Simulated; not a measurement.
Sr2CuO3:

```
CELL_PARAMETERS angstrom
-1.74250 1.95600 6.34400
1.74250 -1.95600 6.34400
1.74250 1.95600 -6.34400
ATOMIC_POSITIONS crystal
Sr 0.85240 0.35240 0.50000
Sr 0.14760 0.64760 0.50000
Cu 0.50000 0.00000 0.50000
O 0.00000 0.00000 0.00000
O 0.65400 0.15400 0.50000
O 0.34600 0.84600 0.50000
```

Base run:

| Property | Result |
| --- | --- |
| Program | unnamed code |
| Functional | BLYP |
| Potentials or basis | built-in PAW |
| Cutoff | 420 eV |
| Density cutoff | 1680 eV |
| k mesh | 10 × 10 × 10 |
| Occupations | fermi-dirac, width 0.05 eV |
| Spin | no spin polarisation |

Its results: band gap on the k mesh none (metal or under the smearing width); pressure 7.2 GPa; largest force 0.313 eV/Å.

Q: The run is repeated on the same cell with these changes: functional from BLYP to PBEsol. What comes out?

A: Band gap on the k mesh none (metal or under the smearing width); pressure -2.1 GPa; largest force 0.165 eV/Å.

PBEsol binds more tightly than BLYP, so the same cell stands under less pressure.

Caveats: an odd number of electrons without spin polarisation forces a metal; a magnetic or distorted state may lie lower; the run has no spin polarisation; semilocal functionals often make such compounds metallic where correlation or magnetic order opens a gap, which also shifts bond lengths; the PAW data sets come from PBE, with cores solved anew for the run's functional, which leaves a small shift of forces and pressure; the potentials were made for another functional, which shifts forces and pressure (some runs).

Not every run made on this cell is shown here.

Wall time of the runs with 6 atoms in the input: PBEsol band structure, 18 s on 2 threads of Intel Xeon 6975P-C (Granite Rapids); BLYP band structure, 25 s on 2 threads of Intel Xeon Platinum 8259CL (Skylake/Cascade Lake). Launch command: `dft run input.yaml --threads 2 --pin off --max-ram 5632MiB --backend cpu --events-out ev --progress --plain --runs-dir out`. Each time covers all that its run computed. The hosts were shared with other jobs. The program was a development build.
